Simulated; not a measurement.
## YHSe: equation of state with PBE

YHSe:

```
CELL_PARAMETERS angstrom
3.84093 0.00000 0.00000
-1.92047 3.32634 0.00000
0.00000 0.00000 3.91555
ATOMIC_POSITIONS crystal
Y 0.00000 0.00000 0.00000
Se 0.66667 0.33333 0.50000
H 0.33333 0.66667 0.00000
```

The cell comes from a database or a generator and needn't be the stable form of this composition.

- Program: an electronic-structure code
- Task: equation of state
- Functional: PBE
- Potentials or basis: built-in PAW
- Cutoff: 420 eV
- Density cutoff: 1680 eV
- k mesh: 8 × 8 × 7
- Occupations: fermi-dirac, width 0.05 eV
- Spin: no spin polarisation

The equilibrium volume is 16.71 Å³/atom. The bulk modulus at fixed shape and positions is 82 GPa. The pressure derivative of the bulk modulus is 4.1.

Energy against volume, from the lowest point:
| volume (Å³/atom) | energy (meV/atom) |
| --- | --- |
| 15.675 | 18.31 |
| 16.008 | 8.11 |
| 16.342 | 2.15 |
| 16.675 | 0.00 |
| 17.009 | 1.31 |
| 17.342 | 5.74 |
| 17.676 | 12.98 |

All runs of the series together: 13 s on 2 threads of Arm Neoverse V1, with other jobs on the host.

Caveat: the cell was scaled at fixed shape and fractional positions, which overstates the stiffness of a crystal with free parameters, most of all of layers and chains.
